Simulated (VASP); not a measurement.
A run of VASP 6.6.1 is set up as follows.

File POSCAR:

```
CuO
1.0
    2.3446500000     -1.7134000000      0.0000000000
    2.3446500000      1.7134000000      0.0000000000
   -0.8605543552      0.0000000000      5.0594363927
Cu O
2 2
Direct
    0.4968000000      0.0032000000      0.5000000000
    0.0032000000      0.4968000000      0.0000000000
    0.4056000000      0.5714000000      0.7537000000
    0.5714000000      0.4056000000      0.2537000000
```

The input INCAR.step1:

```
ALGO = Normal ; EDIFF = 1E-6
ENCUT = 500 ; GGA = PE
ISIF = 2 ; ISMEAR = -1
LASPH = True ; LCHARG = True
LMAXMIX = 4 ; LREAL = False
LWAVE = False ; NBANDS = 25
NELM = 60 ; PREC = Accurate
SIGMA = 0.05
```

The input KPOINTS.step1:

```
k-points
0
Gamma
  10 10 5
```

The input INCAR.step2:

```
ALGO = Normal ; EDIFF = 1E-6
ENCUT = 500 ; GGA = PE
ICHARG = 11 ; ISIF = 2
ISMEAR = 0 ; LASPH = True
LCHARG = False ; LMAXMIX = 4
LREAL = False ; LWAVE = False
NBANDS = 25 ; NELM = 60
PREC = Accurate ; SIGMA = 0.05
```

Contents of KPOINTS.step2:

```
path GYFLI,I1ZF1,YX1,XGN,MG
15
line-mode
reciprocal
 0.0000000000  0.0000000000  0.0000000000  G
-0.5000000000 -0.5000000000  0.0000000000  Y

-0.5000000000 -0.5000000000  0.0000000000  Y
-0.5249462874 -0.5249462874  0.3256415493  F

-0.5249462874 -0.5249462874  0.3256415493  F
-0.5000000000 -0.5000000000  0.5000000000  L

-0.5000000000 -0.5000000000  0.5000000000  L
-0.6336780905 -0.3663219095  0.5000000000  I

-0.3663219095  0.3663219095  0.5000000000  I1
 0.0000000000  0.0000000000  0.5000000000  Z

 0.0000000000  0.0000000000  0.5000000000  Z
-0.4750537126 -0.4750537126  0.6743584507  F1

-0.5000000000 -0.5000000000  0.0000000000  Y
-0.6126314136 -0.3873685864  0.0000000000  X1

-0.3873685864  0.3873685864  0.0000000000  X
 0.0000000000  0.0000000000  0.0000000000  G

 0.0000000000  0.0000000000  0.0000000000  G
-0.5000000000  0.0000000000  0.0000000000  N

-0.5000000000  0.0000000000  0.5000000000  M
 0.0000000000  0.0000000000  0.0000000000  G
```

Potentials or basis: VASP PAW PBE potentials, release 64 (Cu, O).

Run with:

```bash
$ cat potpaw_PBE.64/Cu/POTCAR potpaw_PBE.64/O/POTCAR > POTCAR
$ cp INCAR.step1 INCAR
$ cp KPOINTS.step1 KPOINTS
$ mpirun -np 1 vasp_std > vasp.out
$ cp INCAR.step2 INCAR
$ cp KPOINTS.step2 KPOINTS
$ mpirun -np 1 vasp_std > vasp.out
```

Task: What does it give for the band gap along the path?

Result: None (metal or under the smearing width).

Levels at the corners of the path, in eV from the Fermi level:
```csv
point,band 13,band 14,band 15,band 16,band 17,band 18,band 19,band 20,band 21,band 22
Γ,-2.31,-2.22,-2.13,-1.65,0.22,0.92,1.71,6.06,8.16,13.36
Y,-2.14,-2.12,-1.67,-1.22,-0.65,1.07,3.39,7.06,8.57,10.00
Y,-2.14,-2.12,-1.67,-1.22,-0.65,1.07,3.39,7.06,8.57,10.00
F,-1.89,-1.84,-1.34,-1.33,-0.66,0.19,4.28,6.17,8.72,9.51
F,-1.89,-1.84,-1.34,-1.33,-0.66,0.19,4.28,6.17,8.72,9.51
L,-1.65,-1.65,-1.30,-1.30,-0.41,-0.41,5.24,5.24,9.02,9.02
L,-1.65,-1.65,-1.30,-1.30,-0.41,-0.41,5.24,5.24,9.02,9.02
I,-1.80,-1.80,-1.49,-1.49,-0.29,-0.29,5.88,5.88,9.10,9.10
I1,-1.80,-1.80,-1.49,-1.49,-0.29,-0.29,5.88,5.88,9.10,9.10
Z,-2.23,-2.23,-1.47,-1.47,0.25,0.25,3.93,3.93,11.70,11.70
Z,-2.23,-2.23,-1.47,-1.47,0.25,0.25,3.93,3.93,11.70,11.70
F1,-1.89,-1.84,-1.34,-1.33,-0.66,0.19,4.28,6.17,8.72,9.51
Y,-2.14,-2.12,-1.67,-1.22,-0.65,1.07,3.39,7.06,8.57,10.00
X1,-2.06,-2.00,-1.40,-1.34,-1.28,0.89,4.90,7.22,7.71,9.85
X,-2.06,-2.00,-1.40,-1.34,-1.28,0.89,4.90,7.22,7.71,9.85
Γ,-2.31,-2.22,-2.13,-1.65,0.22,0.92,1.71,6.06,8.16,13.36
Γ,-2.31,-2.22,-2.13,-1.65,0.22,0.92,1.71,6.06,8.16,13.36
N,-2.05,-1.60,-1.49,-1.40,-0.03,0.29,4.91,6.32,6.95,11.11
M,-2.21,-2.15,-1.73,-1.60,-0.09,0.74,5.15,6.53,8.11,8.54
Γ,-2.31,-2.22,-2.13,-1.65,0.22,0.92,1.71,6.06,8.16,13.36
```

Caveat: the log is that of the step along the path at fixed density, whose energy, stress, charges and moments have no meaning; the run has no spin polarisation; semilocal functionals often make such compounds metallic where correlation or magnetic order opens a gap, which also shifts bond lengths.

Run time: the PBE band structure behind this (4 atoms in its input) took 75 s of wall time on one MPI rank of Intel Xeon 6975P-C (Granite Rapids). The host was shared with other jobs, which can slow a run.
